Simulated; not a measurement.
# In2Au (Fm-3m): convergence with smearing width

Aim: find how far smearing width must go before the results for In2Au settle, at PBE. This setting moves, with any that are tied to it; all else stays.

All numbers are computed with an electronic-structure code; they aren't measurements. Logs are shortened: lines on timing, memory, paths and dates and some standing lists are left out, and cuts for length are marked.

### Step 1. The crystal as given

Symmetry: Fm-3m, No. 225, cubic system. The conventional cell has a = 6.502 Å, b = 6.502 Å, c = 6.502 Å, α = 90.00°, β = 90.00°, γ = 90.00°. Au (site symmetry m-3m) has 8 In at 2.82 Å as nearest neighbours. In (site symmetry -43m) is surrounded by 4 Au at 2.82 Å.

### Step 2. With smearing width 0.3 eV

The input, input.yaml:

```yaml
crystal:
  lattice:
    - [0.0, 3.251, 3.251]
    - [3.251, 0.0, 3.251]
    - [3.251, 3.251, 0.0]
  atoms:
    - { symbol: Au, position: [0.0, 0.0, 0.0] }
    - { symbol: In, position: [0.75, 0.75, 0.75] }
    - { symbol: In, position: [0.25, 0.25, 0.25] }
hamiltonian:
  xc: pbe
  pseudopotentials: { kind: paw }
kpoints:
  mp_grid: { grid: [6, 6, 6] }
scf:
  occupations: { method: fermi_dirac, width: 0.3 }
output:
  forces: true
  stress: true
  eigenvalues: true
```

Potentials or basis: built-in PAW.

Command:

```bash
> dft run input.yaml --threads 2 --pin off --max-ram 5632MiB --backend cpu --events-out ev --progress --plain --runs-dir out
```

Run time: 0.99 s. Hardware: 2 threads of Arm Neoverse V2, shared host; peak memory 0.33 GiB.

What came out:

```yaml
Free_energy: -24345.8095 eV
Pressure: 6.2 GPa
Band_gap_on_the_k_mesh: none (metal or under the smearing width)
```

### Step 3. With smearing width 0.2 eV

Changes to input.yaml since step 2:

```diff
@@ -15,3 +15,3 @@
 scf:
-  occupations: { method: fermi_dirac, width: 0.3 }
+  occupations: { method: fermi_dirac, width: 0.2 }
 output:
```

Potentials or basis: built-in PAW.

Command:

```bash
> dft run input.yaml --threads 2 --pin off --max-ram 5632MiB --backend cpu --events-out ev --progress --plain --runs-dir out
```

Wall time 1 s (2 threads of Arm Neoverse V2, shared host); peak memory 0.33 GiB.

What came out:

```yaml
Free_energy: -24345.7333 eV
Pressure: 6.1 GPa
Band_gap_on_the_k_mesh: none (metal or under the smearing width)
```

### Step 4. With smearing width 0.15 eV

Changes to input.yaml since step 3:

```diff
@@ -15,3 +15,3 @@
 scf:
-  occupations: { method: fermi_dirac, width: 0.2 }
+  occupations: { method: fermi_dirac, width: 0.15 }
 output:
```

Command:

```bash
> dft run input.yaml --threads 2 --pin off --max-ram 5632MiB --backend cpu --events-out ev --progress --plain --runs-dir out
```

Wall time 1 s (2 threads of Arm Neoverse V2, shared host); peak memory 0.33 GiB.

What came out:

| Property | Result |
| --- | --- |
| Free energy | -24345.7063 eV |
| Pressure | 6.1 GPa |
| Band gap on the k mesh | none (metal or under the smearing width) |

### Step 5. With smearing width 0.1 eV

Changes to input.yaml since step 4:

```diff
@@ -15,3 +15,3 @@
 scf:
-  occupations: { method: fermi_dirac, width: 0.15 }
+  occupations: { method: fermi_dirac, width: 0.1 }
 output:
```

Command:

```bash
> dft run input.yaml --threads 2 --pin off --max-ram 5632MiB --backend cpu --events-out ev --progress --plain --runs-dir out
```

Run time: 0.95 s. Hardware: 2 threads of Arm Neoverse V2, shared host; peak memory 0.33 GiB.

What came out:

- Free energy: -24345.6847 eV
- Pressure: 6.1 GPa
- Band gap on the k mesh: none (metal or under the smearing width)

### Step 6. With smearing width 0.05 eV

Changes to input.yaml since step 5:

```diff
@@ -15,3 +15,3 @@
 scf:
-  occupations: { method: fermi_dirac, width: 0.1 }
+  occupations: { method: fermi_dirac, width: 0.05 }
 output:
```

Potentials or basis: built-in PAW.

Command:

```bash
> dft run input.yaml --threads 2 --pin off --max-ram 5632MiB --backend cpu --events-out ev --progress --plain --runs-dir out
```

Run time: 0.93 s. Hardware: 2 threads of Arm Neoverse V2, shared host; peak memory 0.33 GiB.

The run converged. Its results:

- Free energy: -24345.6673 eV
- Pressure: 6.1 GPa
- Band gap on the k mesh: none (metal or under the smearing width)

### Step 7. With smearing width 0.025 eV

Changes to input.yaml since step 6:

```diff
@@ -15,3 +15,3 @@
 scf:
-  occupations: { method: fermi_dirac, width: 0.05 }
+  occupations: { method: fermi_dirac, width: 0.025 }
 output:
```

Command:

```bash
> dft run input.yaml --threads 2 --pin off --max-ram 5632MiB --backend cpu --events-out ev --progress --plain --runs-dir out
```

It took 0.94 s on 2 threads of Arm Neoverse V2, shared host; peak memory 0.33 GiB.

It converged, with:

```yaml
Free_energy: -24345.6612 eV
Pressure: 6.0 GPa
Band_gap_on_the_k_mesh: none (metal or under the smearing width)
```

### Step 8. With smearing width 0.01 eV

Changes to input.yaml since step 7:

```diff
@@ -15,3 +15,3 @@
 scf:
-  occupations: { method: fermi_dirac, width: 0.025 }
+  occupations: { method: fermi_dirac, width: 0.01 }
 output:
```

Command:

```bash
> dft run input.yaml --threads 2 --pin off --max-ram 5632MiB --backend cpu --events-out ev --progress --plain --runs-dir out
```

Wall time 0.91 s (2 threads of Arm Neoverse V2, shared host); peak memory 0.33 GiB.

The run converged. Its results:

| Property | Result |
| --- | --- |
| Free energy | -24345.6592 eV |
| Pressure | 6.0 GPa |
| Band gap on the k mesh | none (metal or under the smearing width) |

### Step 9. With smearing width 0.005 eV

Changes to input.yaml since step 8:

```diff
@@ -15,3 +15,3 @@
 scf:
-  occupations: { method: fermi_dirac, width: 0.01 }
+  occupations: { method: fermi_dirac, width: 0.005 }
 output:
```

Potentials or basis: built-in PAW.

Command:

```bash
> dft run input.yaml --threads 2 --pin off --max-ram 5632MiB --backend cpu --events-out ev --progress --plain --runs-dir out
```

The log of the run:

```text
Warning: RAYON_NUM_THREADS=2 ignored (pool sized by the plan → 2); use --threads N
Engine: dft, aarch64-unknown-linux-gnu
Pseudopotentials: kind: paw
Pseudopotential: Au, paw, valence charge 19, recommended cutoff 420 eV (normal), Au.paw
Pseudopotential: In, paw, valence charge 13, recommended cutoff 420 eV (normal), In.paw
Functional definition: PBE
  parameter kappa = 0.804
  parameter beta = 0.06672455060314922
  exchange = pbe_x(kappa = kappa, mu = beta*pi^2/3)
  correlation = pbe_c(beta = beta)
Crystal: 3 atoms, lattice volume = 68.720 Å³
Basis set: ecut = 420 eV, 1363 PW (Γ), exchange–correlation on 64×64×64 points (8 copies of the dense FFT grid, shifted against one another)
Bands: 27, of which v1, the nominal top of the filled ones, is band 23 counted from 1 (22 counted from 0)
Symmetry: 48 space group operations
Space group: Fm-3m (ITA 225), of the structure as read, at distance tolerance 4.1e-5 Å
k-points: 16 of 216
Non-local potential: Au, projectors of the file, l = 0: 3, l = 1: 2, l = 2: 2, l = 3: 1
Non-local potential: In, projectors of the file, l = 0: 2, l = 1: 2, l = 2: 2, l = 3: 2
PAW form: soft (Blöchl's): semilocal exchange-correlation on the pseudo side does not see the compensation charge
PAW one-centre angular grid: Au, 590 points (default); XC on 64 Gauss nodes
PAW one-centre angular grid: In, 590 points (default); XC on 64 Gauss nodes
Initial density: superposition of atomic densities (neutral atoms: chi_scale 0, normalization atom), corrected by the library's trained network
Initial wavefunctions: pseudopotential atomic-orbital guess
Functional: x = pbe(κ = 0.804, μ = 0.2195149727645171), c = pbe(β = 0.06672455060314922)
SCF iter   1: F=—  HF=-24345.657699 eV  |F-HF|=—  |Δ(HF+E_count)|=         —  Δρ=1.26e-3  dr2=8.92e-4  ethr=1.77e-3  ⟨swp⟩=6.3  Hψ=1814  notcnv=0
preconditioner: auto → LDOS  [insulator: Δε(μ)=0.100 eV  Ē_g=13.945 eV  σ=0.005 eV  W_gap=0.83  n_scr=14 (ndim 8)  ℏωp=27.2 eV  f_vac=0.044  D(μ)=6.17/eV (n_scr^D=64)  ε∞_Penn≈4.8  β→1.0]
SCF iter   2: F=—  HF=-24345.658632 eV  |F-HF|=—  |Δ(HF+E_count)|=   9.33e-4  Δρ=7.60e-4  dr2=2.39e-4  ethr=1.98e-6  ⟨swp⟩=3.1  Hψ=1053  notcnv=0  defer=12
SCF iter   3: F=—  HF=-24345.658726 eV  |F-HF|=—  |Δ(HF+E_count)|=   9.39e-5  Δρ=3.23e-4  dr2=6.15e-5  ethr=5.30e-7  ⟨swp⟩=2.0  Hψ=776  notcnv=0  defer=12
SCF iter   4: F=—  HF=-24345.658722 eV  |F-HF|=—  |Δ(HF+E_count)|=   3.47e-6  Δρ=1.27e-4  dr2=1.24e-5  ethr=1.37e-7  ⟨swp⟩=2.0  Hψ=734  notcnv=0  defer=12
SCF iter   5: F=—  HF=-24345.658725 eV  |F-HF|=—  |Δ(HF+E_count)|=   2.60e-6  Δρ=3.06e-5  dr2=9.01e-7  ethr=2.75e-8  ⟨swp⟩=2.0  Hψ=692  notcnv=0  defer=12
SCF iter   6: F=-24345.658725 eV  HF=-24345.658725 eV  |F-HF|=9.67e-9  |Δ(HF+E_count)|=   2.19e-7  Δρ=1.10e-5  dr2=7.23e-8  ethr=2.22e-10  ⟨swp⟩=4.4  Hψ=2060  notcnv=0
SCF 1 converged in 6 iterations: F = -24345.658725 eV  dr2 = 7.23e-8
SCF converged after 6 iterations
Free energy (F): -24345.658725 eV
Harris-Foulkes:  -24345.658725 eV  (|F-HF|=9.67e-9)
Internal energy: -24345.658225 eV  (E = F + TS)
E sigma→0 (E₀):  -24345.658475 eV
Entropy (-TS):   -0.000501 eV (-0.167 meV/atom)
Fermi energy:    12.991096 eV
--- Per-component energies (eV) ---
  E_band       = -348.703239
  E_kinetic    = 1092.043501
  E_local      = -4663.231312  (includes V_loc(G=0)·N_el)
  E_nonlocal   = 804.946719
  E_hartree    = 1929.901610
  E_xc         = -660.963397
  E_vxc        = -476.996333  (∫ρ·V_xc dr)
  E_paw        = -18014.375626  (= ΣΔE_a)
  E_vpaw       = -965.271177  (= ΣTr[D̂ρ^β])
  E_aug_tail   = 0.001469  (compensation charges beyond the density's cutoff)
  E_ewald      = -4833.981188
  E_smearing   = -0.000501  (= −TS)
  E_closure    = 0.000000  (closes the sum)
  Σ components = -24345.658725   (vs F -24345.658725, Δ=0.00e0)
--- Forces (eV/Å), atoms counted from 1 ---
  atom   1  Au    -0.00000000     0.00000000    -0.00000000
  atom   2  In     0.00000000    -0.00000000    -0.00000000
  atom   3  In     0.00000000    -0.00000000    -0.00000000
  max |Σ_I F_I| component: 1.85e-16 eV/Å
--- Stress (GPa, compression-positive) ---
        5.975238       0.000000       0.000000
        0.000000       5.975238      -0.000000
        0.000000      -0.000000       5.975238
  P = ⅓ Tr σ = 5.9752 GPa (59.752 kbar)
--- Band table (eV; the first three rows and the last of 16) ---
  k-point 0: bands = ["-93.4436", "-44.8639", "-44.8639", "-44.8639", "-1.9362", "-1.9362", "-1.7826", "-1.7826", "-1.7826", "-1.5052", "-1.5052", "-1.5052", "-1.3041", "-1.3041", "2.9780", "7.3432", "7.3432", "7.3432", "8.2024", "8.2024", "13.3315", "16.1031", "16.1031", "16.1031", "16.7577", "16.7577", "16.7577"]
  k-point 1: bands = ["-93.4436", "-44.8639", "-44.8639", "-44.8639", "-1.8951", "-1.8951", "-1.7813", "-1.7632", "-1.7632", "-1.5221", "-1.5221", "-1.5139", "-1.3494", "-1.3494", "3.3097", "7.1345", "7.4298", "7.4298", "8.1709", "8.1709", "12.3500", "14.3886", "15.1407", "15.1407", "16.9160", "17.2496", "17.2496"]
  k-point 2: bands = ["-93.4436", "-44.8640", "-44.8639", "-44.8639", "-1.7834", "-1.7834", "-1.7519", "-1.7104", "-1.7104", "-1.5701", "-1.5701", "-1.5611", "-1.4686", "-1.4686", "4.2254", "6.7597", "7.5718", "7.5718", "8.1581", "8.1581", "9.7199", "14.2196", "14.2196", "14.5624", "16.2594", "16.8607", "16.8607"]
  k-point 15: bands = ["-93.4436", "-44.8641", "-44.8640", "-44.8639", "-1.8299", "-1.8166", "-1.7642", "-1.6769", "-1.6340", "-1.6202", "-1.6060", "-1.5345", "-1.5097", "-1.3962", "6.5236", "6.6064", "7.1482", "7.9335", "8.0432", "8.4815", "8.5434", "9.7676", "10.9111", "14.9544", "16.9041", "18.5719", "20.2489"]
```

It took 0.95 s on 2 threads of Arm Neoverse V2, shared host; peak memory 0.33 GiB.

Results:

* Free energy: -24345.6587 eV
* Pressure: 6.0 GPa
* Band gap on the k mesh: none (metal or under the smearing width)

### Step 10. Summary

| smearing width | energy less the tightest run, at zero smearing (meV/atom) | pressure (GPa) | SCF cycles | CPU time (s) | peak memory (GiB) |
| --- | --- | --- | --- | --- | --- |
| 0.3 eV | -3.77 | 6.25 | 6 | 1.9 | 0.33 |
| 0.2 eV | -4.78 | 6.10 | 7 | 1.9 | 0.33 |
| 0.15 eV | -3.96 | 6.08 | 7 | 1.9 | 0.33 |
| 0.1 eV | -2.24 | 6.10 | 6 | 1.8 | 0.33 |
| 0.05 eV | -0.49 | 6.08 | 6 | 1.7 | 0.33 |
| 0.025 eV | -0.16 | 6.01 | 6 | 1.8 | 0.33 |
| 0.01 eV | -0.08 | 5.98 | 6 | 1.7 | 0.33 |
| 0.005 eV | 0.00 | 5.98 | 6 | 1.8 | 0.33 |

Against the tightest run, the energy stays within 1 meV/atom from 0.05 eV on; the pressure stays within 0.1 GPa from 0.025 eV on. Narrower smearing needs a denser k mesh, so at a fixed mesh the narrowest width isn't the most accurate. The tightest run that finished is the yardstick and may itself not be fully converged.
